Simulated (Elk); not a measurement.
# Nb (Im-3m) in Elk: reference runs

Aim: a first look at Nb with PBEsol, on the cell as given and on a disturbed one.

Everything below comes from runs of Elk 11.2.3 (patched build). Logs are shortened: lines on timing, memory, paths and dates and some standing lists are left out, and cuts for length are marked.

### Step 1. The structure

The structure is cubic, space group Im-3m (No. 229). The conventional cell has a = 3.328 Å, b = 3.328 Å, c = 3.328 Å, α = 90.00°, β = 90.00°, γ = 90.00°. Nb (site symmetry m-3m) is surrounded by 8 Nb at 2.88 Å.

### Step 2. Single point, PBEsol

The input, elk.in:

```
tasks
  0
  33
  43
  53

xctype
  22

rgkmax
  10.0

gmaxvr
  20.0

lmaxapw
  10

lmaxo
  8

nrmtscf
  1.5

nxlo
  2

lorbcnd
  .true.

nempty
  8

epspot
  1e-06

epsengy
  1e-05

maxscl
  120

stype
  3

swidth
  0.001837466

tforce
  .true.

plot3d
  0 0 0
  1 0 0
  0 1 0
  0 0 1
  15 15 15

tshift
  .false.

sppath
  './'

avec
  -3.14440978507 3.14440978507 3.14440978507
  3.14440978507 -3.14440978507 3.14440978507
  3.14440978507 3.14440978507 -3.14440978507

atoms
  1
  'Nb.in'
  1
  0.0000000000 0.0000000000 0.0000000000   0.000 0.000 0.000

ngridk
  11 11 11
```

The input, Nb.in:

```
 'Nb'                                       : spsymb
 'niobium'                                  : spname
  -41.0000                                  : spzn
   169357.9704                              : spmass
  0.312348E-06    2.5500    48.5558    600    : rminsp, rmt, rmaxsp, nrmt
  15                                        : nstsp
   1   0   1   2.00000  T                   : nsp, lsp, ksp, occsp, spcore
   2   0   1   2.00000  T
   2   1   1   2.00000  T
   2   1   2   4.00000  T
   3   0   1   2.00000  T
   3   1   1   2.00000  T
   3   1   2   4.00000  T
   3   2   2   4.00000  T
   3   2   3   6.00000  T
   4   0   1   2.00000  F
   4   1   1   2.00000  F
   4   1   2   4.00000  F
   4   2   2   3.00000  F
   4   2   3   1.00000  F
   5   0   1   1.00000  F
   1                                        : apword
    0.1500   0  F                           : apwe0, apwdm, apwve
   0                                        : nlx
   6                                        : nlorb
   0   2                                    : lorbl, lorbord
    0.1500   0  F                           : lorbe0, lorbdm, lorbve
    0.1500   1  F
   1   2                                    : lorbl, lorbord
    0.1500   0  F                           : lorbe0, lorbdm, lorbve
    0.1500   1  F
   2   2                                    : lorbl, lorbord
    0.1500   0  F                           : lorbe0, lorbdm, lorbve
    0.1500   1  F
   0   2                                    : lorbl, lorbord
    0.1500   0  F                           : lorbe0, lorbdm, lorbve
   -2.1446   0  T
   1   2                                    : lorbl, lorbord
    0.1500   0  F                           : lorbe0, lorbdm, lorbve
   -1.2440   0  T
   2   2                                    : lorbl, lorbord
    0.1500   0  F                           : lorbe0, lorbdm, lorbve
   -0.1141   0  T
```

Potentials or basis: APW+lo converged.

On the command line:

```bash
OMP_NUM_THREADS=2 elk
```

INFO.OUT:

```text
┌─────────────────────────┐
│ Elk code version 11.2.3 │
└─────────────────────────┘

All units are atomic (Hartree, Bohr, etc.)

┌─────────────────────────────────────────────────┐
│ Ground-state run starting from atomic densities │
└─────────────────────────────────────────────────┘

Lattice vectors :
  -3.144409785       3.144409785       3.144409785
   3.144409785      -3.144409785       3.144409785
   3.144409785       3.144409785      -3.144409785

Reciprocal lattice vectors :
  0.1817511013E-16  0.9991040826      0.9991040826
  0.9991040826      0.1817511013E-16  0.9991040826
  0.9991040826      0.9991040826      0.1817511013E-16

Unit cell volume      :    124.3590537
Brillouin zone volume :    1.994629310

Muffin-tin inner radius fraction :   0.1000000000E-01

Nuclei treated as point charges

Species : 1 (Nb)
 parameters loaded from : Nb.in
 name : niobium
 nuclear charge    :   -41.00000000
 electronic charge :    41.00000000
 atomic mass :    169357.9704
 muffin-tin radius :    2.550000000
 number of radial points in muffin-tin :    897
 inner part over the whole radius :   0.9967617047E-02
 number on inner part of muffin-tin    :    644
 approximate nuclear radius :   0.8268951942E-04
 number of mesh points to nuclear radius :    330
 atomic positions (lattice), magnetic fields (Cartesian) :
  1 :   0.00000000  0.00000000  0.00000000    0.00000000  0.00000000  0.00000000

Total number of atoms per unit cell :    1
Total muffin-tin volume :    69.45590118
 ratio of muffin-tin to unit cell volume :   0.5585110141

Spin treatment :
 spin-unpolarised

Number of Bravais lattice symmetries :   48
Number of crystal symmetries         :   48
Crystal has inversion symmetry
Real symmetric eigensolver will be used

k-point grid :     11    11    11
k-point offset :    0.000000000       0.000000000       0.000000000
k-point set is reduced with full crystal symmetry group
Total number of k-points :       56

Muffin-tin radius times maximum |G+k| :    10.00000000
 using average radius
Maximum |G+k| for APW functions       :    3.921568627
Maximum (1/2)|G+k|²                   :    7.689350250
Maximum |G| for potential and density :    20.00000000
Constant for pseudocharge density :   13
 order of it for each species :   20
 order of it for pair densities of each species (exact exchange by exxq0 0: 22) :   19
Radial integration step length :    1

G-vector grid sizes :     35    35    35
Number of G-vectors :    16757

Maximum angular momentum used for
 APW functions            :   10
 outer part of muffin-tin :    8
 inner part of muffin-tin :    2

Total nuclear charge    :   -41.00000000
Total core charge       :    28.00000000
Total valence charge    :    13.00000000
Total excess charge     :    0.000000000
Total electronic charge :    41.00000000

Effective Wigner radius, rₛ :   0.8979834119

Number of empty states         :      8
Total number of valence states :     15
Total number of core states    :     28

Conduction state local-orbitals added automatically
Third-order local-orbitals added for an l without core states : F
Total number of local-orbitals :    115

Exchange-correlation functional :     22     0     0
 PBEsol, Phys. Rev. Lett. 100, 136406 (2008)
 gradient requirement :    1
 generalised gradient approximation (GGA)

Smearing type :    3
[... 16 lines left out ...]

Energies :
 Fermi                       :     0.25347608573279
 sum of occupied eigenvalues :     -2266.2999192642
 electron kinetic            :      3948.4033715000
 core electron kinetic       :      3869.5523928956
 Coulomb                     :     -7650.4505288946
 Coulomb potential           :     -6061.6010213742
 nuclear-nuclear             :     -486.38312487694
 electron-nuclear            :     -8277.9115048648
 Madelung                    :     -4619.6500182075
 xc potential                :     -153.10226939000
 exchange                    :     -114.36086232573
 correlation                 :     -2.4086687280185
 electron entropic           :    -0.29899407143649E-03
 total energy                :     -3818.8169874424

Density of states at Fermi energy :    23.25147101
 (states/Hartree/unit cell)

Estimated indirect band gap :   0.4550065336E-02
 from k-point 46 to k-point 28
Estimated direct band gap   :   0.1141681211E-01
 at k-point 3

Charges :
 core                        :    28.00000000
 valence                     :    13.00000000
 interstitial                :    2.016464119
 muffin-tins (core leakage)
  species : 1 (Nb)
   atom 1                    :    38.98353588     (  0.3539513038E-06)
 total in muffin-tins        :    38.98353588
 total calculated charge     :    41.00008009
 total charge                :    41.00000000
 error                       :   0.8009036713E-04

┌─────────────────┐
│ Loop number : 2 │
└─────────────────┘

Energies :
 Fermi                       :     0.25487107469463
 sum of occupied eigenvalues :     -2266.2983591300
 electron kinetic            :      3948.4302044511
 core electron kinetic       :      3869.5417230650
 Coulomb                     :     -7650.5063241445
 Coulomb potential           :     -6061.5764262289
 nuclear-nuclear             :     -486.38312487694
 electron-nuclear            :     -8278.0494328072
 Madelung                    :     -4619.7181110300
 xc potential                :     -153.15213735211
 exchange                    :     -114.36427814616
 correlation                 :     -2.4086781292683
 electron entropic           :    -0.30117328774504E-03
 total energy                :     -3818.8493771422

Density of states at Fermi energy :    23.46427302
 (states/Hartree/unit cell)

Estimated indirect band gap :   0.4500200787E-02
 from k-point 46 to k-point 28
Estimated direct band gap   :   0.1145819950E-01
 at k-point 3

Charges :
 core                        :    28.00000000
 valence                     :    13.00000000
 interstitial                :    2.013893296
 muffin-tins (core leakage)
  species : 1 (Nb)
   atom 1                    :    38.98610670     (  0.3513997022E-06)
 total in muffin-tins        :    38.98610670
 total calculated charge     :    41.00008015
 total charge                :    41.00000000
 error                       :   0.8014855369E-04

RMS change in Kohn-Sham potential (target) :   0.9312379432E-01 (  0.1000000000E-05)
Absolute change in total energy (target)   :   0.3238969975E-01 (  0.1000000000E-04)

[... 13 loops left out; their totals and residuals stand in TOTENERGY.OUT and RMSDVS.OUT ...]

┌──────────────────┐
│ Loop number : 16 │
└──────────────────┘

Energies :
 Fermi                       :     0.42715835481142
 sum of occupied eigenvalues :     -2261.6832061513
 electron kinetic            :      3951.5525014554
 core electron kinetic       :      3869.7171638666
 Coulomb                     :     -7652.9807651360
 Coulomb potential           :     -6059.6110549057
 nuclear-nuclear             :     -486.38312487694
 electron-nuclear            :     -8285.0591054332
 Madelung                    :     -4623.1752376831
 xc potential                :     -153.62465270100
 exchange                    :     -114.54729224797
 correlation                 :     -2.4089206046333
 electron entropic           :    -0.53765437960719E-03
 total energy                :     -3818.3850141876

Density of states at Fermi energy :    47.93551510
 (states/Hartree/unit cell)

Estimated indirect band gap :   0.2162722169E-02
 from k-point 25 to k-point 7
Estimated direct band gap   :   0.3712053708E-02
 at k-point 7

Charges :
 core                        :    28.00000000
 valence                     :    13.00000000
 interstitial                :    1.845366122
 muffin-tins (core leakage)
  species : 1 (Nb)
   atom 1                    :    39.15463388     (  0.2421549006E-06)
 total in muffin-tins        :    39.15463388
 total calculated charge     :    41.00008524
 total charge                :    41.00000000
 error                       :   0.8524192919E-04

RMS change in Kohn-Sham potential (target) :   0.4807585361E-08 (  0.1000000000E-05)
Absolute change in total energy (target)   :   0.4167480711E-05 (  0.1000000000E-04)

Convergence targets achieved

┌──────────────────┐
│ Loop number : 17 │
└──────────────────┘

Energies :
 Fermi                       :     0.42715835402581
 sum of occupied eigenvalues :     -2261.6832063150
 electron kinetic            :      3951.5525013619
 core electron kinetic       :      3869.7171637426
 Coulomb                     :     -7652.9807651370
 Coulomb potential           :     -6059.6110548933
 nuclear-nuclear             :     -486.38312487694
 electron-nuclear            :     -8285.0591054468
 Madelung                    :     -4623.1752376903
 xc potential                :     -153.62465278360
 exchange                    :     -114.54729224833
 correlation                 :     -2.4089206046458
 electron entropic           :    -0.53765437364322E-03
 total energy                :     -3818.3850142825

Density of states at Fermi energy :    47.93551451
 (states/Hartree/unit cell)

Estimated indirect band gap :   0.2162722137E-02
 from k-point 25 to k-point 7
Estimated direct band gap   :   0.3712053673E-02
 at k-point 7

Charges :
 core                        :    28.00000000
 valence                     :    13.00000000
 interstitial                :    1.845366125
 muffin-tins (core leakage)
  species : 1 (Nb)
   atom 1                    :    39.15463388     (  0.2421561724E-06)
 total in muffin-tins        :    39.15463388
 total calculated charge     :    41.00008524
 total charge                :    41.00000000
 error                       :   0.8524192628E-04

┌──────────────────────────────┐
│ Self-consistent loop stopped │
└──────────────────────────────┘

Wrote STATE.OUT

Warning : forces can be off the total's slope at a low rgkmax or by a GGA

Forces :
 species :    1 (Nb)
  atom :    1
   Hellmann-Feynman          :     0.00000000    0.00000000   -0.00000000
   IBS                       :     0.00000000   -0.00000000    0.00000000
   total force               :     0.00000000    0.00000000    0.00000000
   total magnitude           :     0.00000000
```

Wall time 19 s (2 threads of Arm Neoverse V1, shared host); peak memory 0.09 GiB.

What came out:

```yaml
Free_energy: -103903.5495 eV
Band_gap_on_the_k_mesh: none (metal or under the smearing width)
Density_of_states_at_the_Fermi_level: 1.76 states/eV per cell
```

### Step 3. Single point, PBEsol (cell strained at random at fixed volume)

The input, elk.in:

```
tasks
  0

xctype
  22

rgkmax
  10.0

gmaxvr
  20.0

lmaxapw
  10

lmaxo
  10

nrmtscf
  1.5

nxlo
  2

lorbcnd
  .true.

nempty
  8

epspot
  1e-06

epsengy
  1e-05

maxscl
  120

stype
  3

swidth
  0.001837466

tforce
  .true.

sppath
  './'

avec
  -3.12714524720 3.14051883898 3.14280162814
  3.04602686357 -3.15541932947 3.07658373501
  3.21791635187 3.24618854442 -3.15770211863

atoms
  1
  'Nb.in'
  1
  -0.0028920000 -0.0076530000 0.0052760000   0.000 0.000 0.000

ngridk
  11 11 11
```

Nb.in, as its differences from that of step 2:

```diff
@@ -4,3 +4,3 @@
    169357.9704                              : spmass
-  0.312348E-06    2.5500    48.5558    600    : rminsp, rmt, rmaxsp, nrmt
+  0.312348E-06    2.5100    48.5558    600    : rminsp, rmt, rmaxsp, nrmt
   15                                        : nstsp
```

Potentials or basis: APW+lo converged.

On the command line:

```bash
OMP_NUM_THREADS=2 elk
```

INFO.OUT:

```text
┌─────────────────────────┐
│ Elk code version 11.2.3 │
└─────────────────────────┘

All units are atomic (Hartree, Bohr, etc.)

┌─────────────────────────────────────────────────┐
│ Ground-state run starting from atomic densities │
└─────────────────────────────────────────────────┘

Lattice vectors :
  -3.127145247       3.140518839       3.142801628
   3.046026864      -3.155419329       3.076583735
   3.217916352       3.246188544      -3.157702119

Reciprocal lattice vectors :
 -0.1177048913E-02  0.9861701955       1.012605568
   1.016500842     -0.1205917784E-01   1.023487395
  0.9892164012      0.9697672898      0.1522556302E-01

Unit cell volume      :    124.3590595
Brillouin zone volume :    1.994629216

Muffin-tin inner radius fraction :   0.1000000000E-01

Nuclei treated as point charges

Species : 1 (Nb)
 parameters loaded from : Nb.in
 name : niobium
 nuclear charge    :   -41.00000000
 electronic charge :    41.00000000
 atomic mass :    169357.9704
 muffin-tin radius :    2.510000000
 number of radial points in muffin-tin :    897
 inner part over the whole radius :   0.9831666909E-02
 number on inner part of muffin-tin    :    643
 approximate nuclear radius :   0.8268951942E-04
 number of mesh points to nuclear radius :    330
 atomic positions (lattice), magnetic fields (Cartesian) :
  1 :   0.00000000  0.00000000  0.00000000    0.00000000  0.00000000  0.00000000

Total number of atoms per unit cell :    1
Total muffin-tin volume :    66.23839089
 ratio of muffin-tin to unit cell volume :   0.5326382423

Spin treatment :
 spin-unpolarised

Number of Bravais lattice symmetries :    2
Number of crystal symmetries         :    2
Crystal has inversion symmetry
Real symmetric eigensolver will be used

k-point grid :     11    11    11
[... 96 lines left out ...]

┌─────────────────┐
│ Loop number : 2 │
└─────────────────┘

Energies :
 Fermi                       :     0.26174662819189
 sum of occupied eigenvalues :     -2265.9886857811
 electron kinetic            :      3948.4054402616
 core electron kinetic       :      3869.5378144137
 Coulomb                     :     -7650.5071847495
 Coulomb potential           :     -6061.2670634405
 nuclear-nuclear             :     -486.30443983592
 electron-nuclear            :     -8278.2202016379
 Madelung                    :     -4619.8736530293
 xc potential                :     -153.12706260221
 exchange                    :     -114.36508568775
 correlation                 :     -2.4086916316850
 electron entropic           :    -0.39314819463434E-03
 total energy                :     -3818.8759149556
[... 9 lines left out ...]
Charges :
 core                        :    28.00000000
 valence                     :    13.00000000
 interstitial                :    2.140395425
 muffin-tins (core leakage)
  species : 1 (Nb)
   atom 1                    :    38.85960457     (  0.8738027653E-06)
 total in muffin-tins        :    38.85960457
 total calculated charge     :    40.99999915
 total charge                :    41.00000000
 error                       :   0.8517911212E-06

RMS change in Kohn-Sham potential (target) :   0.8104547828E-01 (  0.1000000000E-05)
Absolute change in total energy (target)   :   0.3237367333E-01 (  0.1000000000E-04)

[... 13 loops left out; their totals and residuals stand in TOTENERGY.OUT and RMSDVS.OUT ...]

┌──────────────────┐
│ Loop number : 16 │
└──────────────────┘

Energies :
 Fermi                       :     0.43519858530660
 sum of occupied eigenvalues :     -2261.3653975676
 electron kinetic            :      3951.5513117458
 core electron kinetic       :      3869.7173786720
 Coulomb                     :     -7652.9786285773
 Coulomb potential           :     -6059.2909230000
 nuclear-nuclear             :     -486.30443983592
 electron-nuclear            :     -8285.2263385485
 Madelung                    :     -4623.3331670773
 xc potential                :     -153.62578631342
 exchange                    :     -114.54812988179
 correlation                 :     -2.4089156538229
 electron entropic           :    -0.52755819719158E-03
 total energy                :     -3818.3848899253
[... 9 lines left out ...]
Charges :
 core                        :    28.00000000
 valence                     :    13.00000000
 interstitial                :    1.964375294
 muffin-tins (core leakage)
  species : 1 (Nb)
   atom 1                    :    39.03562471     (  0.7302358398E-06)
 total in muffin-tins        :    39.03562471
 total calculated charge     :    40.99999942
 total charge                :    41.00000000
 error                       :   0.5763947115E-06

RMS change in Kohn-Sham potential (target) :   0.4059577289E-08 (  0.1000000000E-05)
Absolute change in total energy (target)   :   0.4961036211E-05 (  0.1000000000E-04)

Convergence targets achieved

┌──────────────────┐
│ Loop number : 17 │
└──────────────────┘

Energies :
 Fermi                       :     0.43519858690605
 sum of occupied eigenvalues :     -2261.3653975992
 electron kinetic            :      3951.5513117659
 core electron kinetic       :      3869.7173786448
 Coulomb                     :     -7652.9786285785
 Coulomb potential           :     -6059.2909229850
 nuclear-nuclear             :     -486.30443983592
 electron-nuclear            :     -8285.2263385635
 Madelung                    :     -4623.3331670860
 xc potential                :     -153.62578638019
 exchange                    :     -114.54812988218
 correlation                 :     -2.4089156538006
 electron entropic           :    -0.52755820349166E-03
 total energy                :     -3818.3848899068
[... 9 lines left out ...]
Charges :
 core                        :    28.00000000
 valence                     :    13.00000000
 interstitial                :    1.964375294
 muffin-tins (core leakage)
  species : 1 (Nb)
   atom 1                    :    39.03562471     (  0.7302356657E-06)
 total in muffin-tins        :    39.03562471
 total calculated charge     :    40.99999942
 total charge                :    41.00000000
 error                       :   0.5763945126E-06

┌──────────────────────────────┐
│ Self-consistent loop stopped │
└──────────────────────────────┘

Wrote STATE.OUT

Warning : forces can be off the total's slope at a low rgkmax or by a GGA

Forces :
 species :    1 (Nb)
  atom :    1
   Hellmann-Feynman          :     0.00000000    0.00000000    0.00000000
   IBS                       :     0.00000000    0.00000000    0.00000000
   total force               :     0.00000000    0.00000000    0.00000000
   total magnitude           :     0.00000000
```

EQATOMS.OUT:

```text
Species :    1 (Nb)
 atom    1 is equivalent to atom(s)
   1
```

It took 3.6 min on 2 threads of Arm Neoverse V1, shared host; peak memory 0.16 GiB.

What came out:

| Quantity | Value |
| --- | --- |
| Free energy | -103903.5461 eV |
| Band gap on the k mesh | none (metal or under the smearing width) |
| Density of states at the Fermi level | 1.73 states/eV per cell |

Levels at points of the mesh, in eV from the Fermi level:
```csv
k point,band 3,band 4,band 5,band 6,band 7,band 8,band 9,band 10,band 11
"(0.00, 0.00, 0.00)",-29.62,-29.56,-5.87,0.09,0.35,0.72,3.08,3.42,13.72
```
